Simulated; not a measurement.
**Pressure coefficients of GdCu**

Space group Pm-3m (No. 221). a = 3.502 Å, b = 3.502 Å, c = 3.502 Å, α = 90.00°, β = 90.00°, γ = 90.00°
| atom | site | symmetry | x | y | z |
| --- | --- | --- | --- | --- | --- |
| Gd | 1b | m-3m | 0.5000 | 0.5000 | 0.5000 |
| Cu | 1a | m-3m | 0.0000 | 0.0000 | 0.0000 |

The runs use the primitive cell with vectors (3.502, 0.000, 0.000), (0.000, 3.502, 0.000), (0.000, 0.000, 3.502) Å, to which the k mesh refers.

The cell is COD entry 2310294, as deposited and not checked against the literature; nothing was relaxed.

Semilocal functionals without a Hubbard term describe localised f shells poorly; where the shell is localised, the real material differs.

Other magnetic orders may lie lower; this is the state that the run reached.

No spin–orbit coupling, which matters for the heavy atoms here.

Computed with an electronic-structure code, DFT, PBE, all-electron LAPW, scalar-relativistic.

The runs use a Γ-centred 9×9×9 k mesh, Fermi–Dirac smearing of 0.08 eV, basis error target 1 meV/atom, spin-polarised from start moments Gd1 7 μB.

The cell is scaled evenly with fractional coordinates held.

```
V/V(cell)  P (GPa)  cell moment (μB)
   0.9600     3.50             7.094
   0.9800     1.95             7.093
   1.0000     0.57             7.092
   1.0200    -0.68             7.092
```

(1) From the rows at 0.9800 and 1.0200, what is the bulk modulus at the cell's volume?

(2) How does the moment scale with volume?

(3) Predict the row at V/V(cell) = 1.0400. How far is a linear estimate of P off?

## Answers

(1) B = −ΔP/Δln V = −[(-0.68) − (1.95)]/0.04001 = 65.7 GPa.

(2) dln M/dln V = ln(7.092/7.093)/0.04001 = 0.00: the moment hardly moves, as with a saturated or integer moment.

(3) P = -1.81 GPa, moment 7.092 μB. The linear estimate P(cell) − B ln(V/V(cell)) = -2.01 GPa misses by 0.20 GPa, since the modulus falls on expansion.

Time and hardware: 5 timed runs behind this (inputs of 2 atoms) took 23 to 31 s of wall time each (median 25 s), on one thread (processor not recorded). The program was a development build.
